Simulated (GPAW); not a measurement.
InCo3N:

```
In Co N
1.0
     3.82710    0.00000    0.00000
     0.00000    3.82710    0.00000
     0.00000    0.00000    3.82710
In Co N
1 3 1
Direct
  0.00000 0.00000 0.00000
  0.00000 0.50000 0.50000
  0.50000 0.00000 0.50000
  0.50000 0.50000 0.00000
  0.50000 0.50000 0.50000
```

The cell comes from a database or a generator and needn't be the stable form of this composition.

Base run:

| Property | Result |
| --- | --- |
| Program | GPAW 26.7.0 |
| Functional | BLYP |
| Potentials or basis | PAW data sets generated in the run's folder for this functional |
| Cutoff | 800 eV |
| Basis | pw |
| k mesh | 5 × 5 × 5 |
| Occupations | fermi-dirac, width 0.05 eV |
| Spin | collinear spin, ferromagnetic start |
| Starting moments | [0.0, 2.0, 2.0, 2.0, 0.0] μB |

Its results: pressure 12.9 GPa; net moment 2.63 μB per cell; site moments In -0.02; Co +0.87; N +0.06 μB.

Problem. After a change of settings the same cell gave: pressure -5.2 GPa; net moment 2.61 μB per cell; site moments In -0.03; Co +0.87; N +0.05 μB. Which change was it?
A. functional from BLYP to LDA; potentials or basis from PAW data sets generated in the run's folder for this functional to the program's PAW data sets (release 1.2.1) made for this functional
B. functional from BLYP to PBEsol
C. functional from BLYP to r2SCAN; potentials or basis from PAW data sets generated in the run's folder for this functional to GPAW PAW data sets (gpaw-data 1.2.1)

Solution. B.

PBEsol binds more tightly than BLYP, so the same cell stands under less pressure.

Not every run made on this cell is shown here.

Wall times with 5 atoms in the input: PBEsol band structure, 3.7 min; LDA band structure, 4 min; BLYP band structure, 4.4 min; r2SCAN band structure, 8.6 min. They ran on one thread of Arm Neoverse V2. This isn't a like-for-like benchmark. The hosts were shared with other jobs.
